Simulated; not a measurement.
# HfPt: one input, then a changed one

Structure from Materials Project entry mp-11455 (possibly hypothetical), not relaxed further.

First run: DFT, r2SCAN, all-electron LAPW, scalar-relativistic.

Command: `dft run input.yaml --threads 1 --pin off --max-ram 2048MiB --backend cpu --events-out ev --progress --plain --runs-dir out` The run took about 33 s on 1 thread of a shared machine.

```yaml
crystal:
  lattice:
    - [3.329778, 0.0, 0.0]
    - [0.0, 3.329778, 0.0]
    - [0.0, 0.0, 3.329778]
  atoms:
    - { symbol: Hf, position: [0.0, 0.0, 0.0] }
    - { symbol: Pt, position: [0.5, 0.5, 0.5] }
kpoints:
  mp_grid: { grid: [11, 11, 11] }
scf:
  occupations: { method: fermi_dirac, width: 0.03 }
hamiltonian:
  xc: r2scan
  pseudopotentials:
    kind: all_electron
    lapw: { basis_error: 0.00025 }
    nuclear_model: point
output:
  forces: true
  stress: true
  eigenvalues: true
```

Result: converged; pressure -2.34 GPa; no gap on the k mesh; 13 SCF iterations.

Spin–orbit coupling is left out, though it moves levels of the heavy atoms by tenths of an eV or more.

The input is then changed:

```diff
@@ -11,4 +11,5 @@
 scf:
   occupations: { method: fermi_dirac, width: 0.03 }
+  mixing: { preconditioner: kerker }
 hamiltonian:
   xc: r2scan
@@ -17,4 +18,5 @@
     lapw: { basis_error: 0.00025 }
     nuclear_model: point
+  hubbard: { sites: [{ species: Pt, l: d, u_eff: 6.0 }], double_counting: amf }
 output:
   forces: true
```

Q: What does the second run give?

A: It converged; pressure -2.32 GPa; no gap on the k mesh; 13 SCF iterations.

The results part of its log:

```
SCF 1 converged in 13 iterations: F = -911469.652045 eV  dr2 = 7.04e-9
SCF converged after 13 iterations
Free energy (F): -911469.652045 eV
Harris-Foulkes:  -911469.652045 eV  (|F-HF|=2.47e-8)
Internal energy: -911469.649102 eV  (E = F + TS)
E sigma→0 (E₀):  -911469.650574 eV
Entropy (-TS):   -0.002943 eV (-1.471 meV/atom)
Fermi energy:    24.407360 eV
--- Per-component energies (eV) ---
  E_band       = -7424.335232
  E_kinetic    = 1026371.278597
  E_xc         = -18217.343442
  E_hubbard    = -0.001242  (on-site DFT+U / exact-exchange correction)
  E_vhub       = -0.002495  (the Hubbard potential's part of the band-sum identity)
  E_electrostatic = -1919623.583015  (all electrons and nuclei)
  E_smearing   = -0.002943  (= −TS)
  E_closure    = 0.000000  (closes the sum)
  Σ components = -911469.652045   (vs F -911469.652045, Δ=0.00e0)
  Basis errors (estimates in eV, not in F): energy 1.3e-4 per atom: plane waves 1.1e-4 (8.1e-5 summed), levels above the bands 1.1e-178, relativity 3.6e-6, radial functions 1.2e-5, core shells 6.6e-8; eigenvalues (radial functions only) 1.1e-6; not estimated: angular momenta, meshes, grids; target (lapw.basis_error) 2.5e-4; muffin-tin radii Hf 1.464 Å, Pt 1.419 Å
DFT+U double counting: amf (around mean field; hamiltonian.hubbard.double_counting)
--- Forces (eV/Å), atoms counted from 1 ---
  atom   1  Hf    -0.00000000     0.00000000     0.00000000
  atom   2  Pt     0.00000000    -0.00000000     0.00000000
  max |Σ_I F_I| component: 7.30e-30 eV/Å
--- Stress (GPa, compression-positive) ---
       -2.318156      -0.000000       0.000000
       -0.000000      -2.318156       0.000000
        0.000000       0.000000      -2.318156
  P = ⅓ Tr σ = -2.3182 GPa (-23.182 kbar)
--- Band table (eV; the first three rows and the last of 56) ---
  k-point 0: bands = ["-357.0164", "-357.0164", "-357.0164", "-283.8059", "-283.8059", "-283.8059", "-283.7888", "-283.7888", "-181.5286", "-181.5286", "-181.5169", "-181.5169", "-181.5169", "-76.5672", "-43.7225", "-43.7101", "-43.7101", "-43.7101", "-43.7004", "-43.7004", "-43.7004", "-40.2066", "-30.0930", "-30.0930", "-30.0930", "-8.0166", "-8.0166", "-8.0166", "11.3910", "11.3910", "11.3910", "11.3975", "11.3975", "11.3975", "11.4117", "14.8563", "18.4473", "18.4473", "21.0364", "21.0364", "21.0364", "25.6116", "25.6116", "29.1335", "29.1335", "29.1335", "31.3627", "31.3627", "31.3627", "37.5243", "39.4183"]
  k-point 1: bands = ["-357.0164", "-357.0164", "-357.0164", "-283.8059", "-283.8059", "-283.8059", "-283.7888", "-283.7888", "-181.5286", "-181.5286", "-181.5169", "-181.5169", "-181.5169", "-76.5671", "-43.7225", "-43.7101", "-43.7100", "-43.7100", "-43.7004", "-43.7004", "-43.7004", "-40.2058", "-30.0955", "-30.0927", "-30.0927", "-8.0402", "-8.0154", "-8.0154", "11.3895", "11.3917", "11.3917", "11.3949", "11.3980", "11.3980", "11.4106", "15.0291", "18.5167", "18.5545", "21.0125", "21.0125", "21.0726", "25.4510", "25.6446", "28.4049", "28.4049", "29.0425", "30.6881", "32.2780", "32.2780", "38.2293", "39.3745"]
  k-point 2: bands = ["-357.0164", "-357.0164", "-357.0164", "-283.8059", "-283.8059", "-283.8059", "-283.7888", "-283.7888", "-181.5286", "-181.5286", "-181.5169", "-181.5169", "-181.5169", "-76.5669", "-43.7225", "-43.7101", "-43.7100", "-43.7100", "-43.7004", "-43.7004", "-43.7004", "-40.2037", "-30.1021", "-30.0920", "-30.0920", "-8.1031", "-8.0123", "-8.0123", "11.3855", "11.3882", "11.3922", "11.3922", "11.4006", "11.4006", "11.4078", "15.5316", "18.7159", "18.8424", "20.9517", "20.9517", "21.1728", "25.0156", "25.6007", "27.2993", "27.2993", "28.7987", "29.4971", "33.9452", "33.9452", "39.2631", "39.2868"]
  k-point 55: bands = ["-357.0164", "-357.0164", "-357.0164", "-283.8059", "-283.8059", "-283.8059", "-283.7888", "-283.7888", "-181.5286", "-181.5286", "-181.5169", "-181.5169", "-181.5169", "-76.5650", "-43.7226", "-43.7100", "-43.7100", "-43.7100", "-43.7005", "-43.7005", "-43.7005", "-40.1746", "-30.1201", "-30.1200", "-30.1200", "-8.2346", "-8.2346", "-8.2339", "11.3861", "11.3862", "11.3862", "11.3872", "11.4108", "11.4108", "11.4110", "19.6346", "19.7409", "19.7409", "21.6286", "21.6286", "21.6588", "22.7503", "22.7503", "27.0995", "29.6116", "29.6116", "31.9149", "33.3447", "33.3447", "33.6136", "36.6221"]
Occupation matrices written to <dir>
```
